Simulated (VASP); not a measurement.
# CrCoO4 (Cmcm) in VASP: single point with PBE

Aim: the single point of CrCoO4 with PBE.

Program: VASP 6.6.1. These are calculated values, not measurements. Logs are shortened: lines on timing, memory, paths and dates and some standing lists are left out, and cuts for length are marked.

**1. Starting point**

Symmetry: Cmcm, No. 63, orthorhombic system. The conventional cell has a = 5.444 Å, b = 8.073 Å, c = 6.052 Å, α = 90.00°, β = 90.00°, γ = 90.00°. Around Cr (site symmetry m2m) lie 4 O at 1.64 to 1.75 Å. Around Co (site symmetry 2/m) lie 6 O at 1.87 to 1.99 Å. Around O (site symmetry m) lie 1 Cr at 1.64 Å and 1 Co at 1.87 Å. O (site symmetry m) is surrounded by 1 Cr at 1.75 Å and 2 Co at 1.99 Å.

The cell comes from a database or a generator and needn't be the stable form of this composition.

**2. Single point, PBE, collinear spin, typed start**

The input, INCAR:

```
SYSTEM = CrCoO4
PREC = Accurate
ENCUT = 520
EDIFF = 1E-6
ISMEAR = 0
SIGMA = 0.1
LREAL = .False.
LASPH = .True.
NELM = 150
ALGO = Normal
ISIF = 2
LWAVE = .False.
LCHARG = .False.
ISPIN = 2
MAGMOM = 0.36 0.36 0.57 0.57 0 0 0 0 0 0 0 0
LORBIT = 11
LMAXMIX = 4
GGA = PE
NBANDS = 61
```

The input, KPOINTS:

```
Automatic mesh
0
Gamma
  4 4 4
  0 0 0
```

The input, POSCAR:

```
CrCoO4
1.0
    2.7218612682     -4.0367084617      0.0000000000
    2.7218612682      4.0367084617      0.0000000000
    0.0000000000      0.0000000000      6.0519035385
Cr Co O
2 2 8
Direct
    0.3539803241      0.6460196759      0.2500000000
    0.6460196759      0.3539803241      0.7500000000
    0.0000000000      0.0000000000      0.5000000000
    0.0000000000      0.0000000000      0.0000000000
    0.2303547555      0.7696452445      0.0344709755
    0.7696452445      0.2303547555      0.5344709755
    0.7913137110      0.7408267619      0.7500000000
    0.2591732381      0.2086862890      0.7500000000
    0.2086862890      0.2591732381      0.2500000000
    0.7408267619      0.7913137110      0.2500000000
    0.2303547555      0.7696452445      0.4655290245
    0.7696452445      0.2303547555      0.9655290245
```

Potentials or basis: VASP PAW PBE potentials, release 64 (Cr_pv, Co, O).

Command:

```console
cat potpaw_PBE.64/Cr_pv/POTCAR potpaw_PBE.64/Co/POTCAR potpaw_PBE.64/O/POTCAR > POTCAR
mpirun -np 1 vasp_std > vasp.out
```

OUTCAR:

```text
SYSTEM = CrCoO4
   PREC = Accurate
   ENCUT = 520
   EDIFF = 1E-6
   ISMEAR = 0
   LREAL = .False.
   LASPH = .True.
   NELM = 150
   ISIF = 2
   ISPIN = 2
   LORBIT = 11
   GGA = PE

 ion  position               nearest neighbor table
   1  0.354  0.646  0.250-   5 1.64  11 1.64  10 1.75   9 1.75
   2  0.646  0.354  0.750-   6 1.64  12 1.64   8 1.75   7 1.75
   3  0.000  0.000  0.500-   6 1.87  11 1.87   8 1.99   9 1.99  10 1.99   7 1.99   4 3.03   4 3.03

   4  0.000  0.000  0.000-   5 1.87  12 1.87   8 1.99   9 1.99  10 1.99   7 1.99   3 3.03   3 3.03

   5  0.230  0.770  0.034-   1 1.64   4 1.87
   6  0.770  0.230  0.534-   2 1.64   3 1.87
   7  0.791  0.741  0.750-   2 1.75   3 1.99   4 1.99
   8  0.259  0.209  0.750-   2 1.75   3 1.99   4 1.99
   9  0.209  0.259  0.250-   1 1.75   3 1.99   4 1.99
  10  0.741  0.791  0.250-   1 1.75   3 1.99   4 1.99
  11  0.230  0.770  0.466-   1 1.64   3 1.87
  12  0.770  0.230  0.966-   2 1.64   4 1.87

  LATTYP: Found a base centered orthorhombic cell.
 ALAT       =     5.4437225364
 B/A-ratio  =     1.4830691442
 C/A-ratio  =     1.1117215284

  Lattice vectors:

 A1 = (   2.7218612682,  -4.0367084617,   0.0000000000)
 A2 = (   2.7218612682,   4.0367084617,   0.0000000000)
 A3 = (   0.0000000000,   0.0000000000,   6.0519035385)

Analysis of symmetry for initial positions (statically):
=====================================================================
 Subroutine PRICEL returns:
 Original cell was already a primitive cell.

 Routine SETGRP: Setting up the symmetry group for a
 base centered orthorhombic supercell.

 Subroutine GETGRP returns: Found  8 space group operations
 (whereof  4 operations were pure point group operations)
 out of a pool of  8 trial point group operations.

The static configuration has the point symmetry C_2h.
 The point group associated with its full space group is D_2h.

Analysis of symmetry for dynamics (positions and initial velocities):
=====================================================================
 Subroutine PRICEL returns:
 Original cell was already a primitive cell.

 Routine SETGRP: Setting up the symmetry group for a
 base centered orthorhombic supercell.

 Subroutine GETGRP returns: Found  8 space group operations
 (whereof  4 operations were pure point group operations)
 out of a pool of  8 trial point group operations.

The dynamic configuration has the point symmetry C_2h.
 The point group associated with its full space group is D_2h.

[... 185 lines left out ...]
 spin component 1

 k-point     1 :       0.0000    0.0000    0.0000
  band No.  band energies     occupation
      1     -41.0727      1.00000
      2     -41.0695      1.00000
      3     -40.9527      1.00000
      4     -40.9512      1.00000
      5     -40.8111      1.00000
      6     -40.8110      1.00000
[... 1249 lines left out ...]
     56       6.7097      0.00000
     57       6.9269      0.00000
 Fermi energy:         4.1079295339

 spin component 2

 k-point     1 :       0.0000    0.0000    0.0000
  band No.  band energies     occupation
      1     -40.5835      1.00000
      2     -40.5801      1.00000
      3     -40.5762      1.00000
      4     -40.5747      1.00000
      5     -40.4930      1.00000
      6     -40.4929      1.00000
[... 1249 lines left out ...]
     56       7.0632      0.00000
     57       7.2202      0.00000
 [bands above 57 left out]

------------------------ aborting loop because EDIFF is reached ----------------------------------------

  FORCE on cell =-STRESS in cart. coord.  units (eV):
  Direction    XX          YY          ZZ          XY          YZ          ZX
  --------------------------------------------------------------------------------------
  -------------------------------------------------------------------------------------
  Total        0.3212681      0.5935525      0.7123705      0.0000000      0.0000000      0.0000000
  in kB        3.8704622      7.1507955      8.5822493      0.0000000      0.0000000      0.0000000
  external PRESSURE =       6.5345023 kB  Pullay stress =       0.0000000 kB

 VOLUME and BASIS-vectors are now :
 -----------------------------------------------------------------------------
  energy-cutoff  :      520.00
  volume of cell :      132.99
      direct lattice vectors                 reciprocal lattice vectors
     2.721861268 -4.036708462  0.000000000     0.183697827 -0.123863292  0.000000000
     2.721861268  4.036708462  0.000000000     0.183697827  0.123863292  0.000000000
     0.000000000  0.000000000  6.051903539     0.000000000  0.000000000  0.165237267

 POSITION                                       TOTAL-FORCE (eV/Angst)
 -----------------------------------------------------------------------------------
      2.72186      1.17888      1.51298        -0.000000     -0.116052      0.000000
      2.72186     -1.17888      4.53893        -0.000000      0.116052     -0.000000
      0.00000      0.00000      3.02595        -0.000000     -0.000000      0.000000
      0.00000      0.00000      0.00000        -0.000000     -0.000000      0.000000
      2.72186      2.17696      0.20862        -0.000000      0.064167     -0.124130
      2.72186     -2.17696      3.23457        -0.000000     -0.064167     -0.124130
      4.17027     -0.20380      4.53893         0.039223      0.033508      0.000000
      1.27345     -0.20380      4.53893        -0.039223      0.033508     -0.000000
      1.27345      0.20380      1.51298        -0.039223     -0.033508      0.000000
      4.17027      0.20380      1.51298         0.039223     -0.033508      0.000000
      2.72186      2.17696      2.81734        -0.000000      0.064167      0.124130
      2.72186     -2.17696      5.84329        -0.000000     -0.064167      0.124130
 -----------------------------------------------------------------------------------
    total drift:                                0.000000      0.000000      0.000000

  FREE ENERGIE OF THE ION-ELECTRON SYSTEM (eV)
  ---------------------------------------------------
  free  energy   TOTEN  =       -90.2114194260 eV

  energy  without entropy=      -90.1900003496  energy(sigma->0) =      -90.20070989

 total charge

# of ion       s       p       d       tot
------------------------------------------
    1        0.506   6.610   4.460  11.576
    2        0.506   6.610   4.460  11.576
    3        0.368   0.549   7.238   8.155
    4        0.368   0.549   7.238   8.155
    5        1.594   3.392   0.000   4.986
    6        1.594   3.392   0.000   4.986
    7        1.575   3.415   0.000   4.990
    8        1.575   3.415   0.000   4.990
    9        1.575   3.415   0.000   4.990
   10        1.575   3.415   0.000   4.990
   11        1.594   3.392   0.000   4.986
   12        1.594   3.392   0.000   4.986
--------------------------------------------------
tot         14.426  41.546  23.395  79.367

 magnetization (x)

# of ion       s       p       d       tot
------------------------------------------
    1        0.006   0.002   0.355   0.363
    2        0.006   0.002   0.355   0.363
    3        0.003   0.004   0.647   0.654
    4        0.003   0.004   0.647   0.654
    5        0.003  -0.001   0.000   0.002
    6        0.003  -0.001   0.000   0.002
    7        0.007  -0.032   0.000  -0.025
    8        0.007  -0.032   0.000  -0.025
    9        0.007  -0.032   0.000  -0.025
   10        0.007  -0.032   0.000  -0.025
   11        0.003  -0.001   0.000   0.002
   12        0.003  -0.001   0.000   0.002
--------------------------------------------------
tot          0.056  -0.117   2.004   1.943
```

stdout:

```text
POSCAR found type information on POSCAR CrCoO
 POSCAR found :  3 types and      12 ions
 scaLAPACK will be used
 LDA part: xc-table for (Slater+PW92), standard interpolation
 POSCAR, INCAR and KPOINTS ok, starting setup
 FFT: planning ... GRIDC
 FFT: planning ... GRID_SOFT
 FFT: planning ... GRID
 WAVECAR not read
 entering main loop
```

Wall time 4.5 min (1 thread of Intel Xeon 6975P-C (Granite Rapids), shared host); peak memory 0.43 GiB.

Results:

| Item | Value |
| --- | --- |
| Free energy | -90.2114 eV |
| Pressure | 0.7 GPa |
| Largest force | 0.140 eV/Å |
| Band gap on the k mesh | none (metal or under the smearing width) |
| Net moment | 1.98 μB per cell |
| Site moments | Cr +0.36; Co +0.65; O +0.00, -0.03 μB |
| Valence electrons inside the program's atomic spheres | Cr 11.58; Co 8.15; O 4.99 |

Forces in eV/Å, atoms in the order of the input:
```
Cr   0.000 -0.116  0.000
Cr   0.000  0.116  0.000
Co   0.000  0.000  0.000
Co   0.000  0.000  0.000
O    0.000  0.064 -0.124
O    0.000 -0.064 -0.124
O    0.039  0.034  0.000
O   -0.039  0.034  0.000
O   -0.039 -0.034  0.000
O    0.039 -0.034  0.000
O    0.000  0.064  0.124
O    0.000 -0.064  0.124
```

Stress tensor (GPa, compression positive):
```
0.39 0.00 0.00
0.00 0.72 0.00
0.00 0.00 0.86
```

Caveat: semilocal functionals often make such compounds metallic where correlation or magnetic order opens a gap, which also shifts bond lengths.
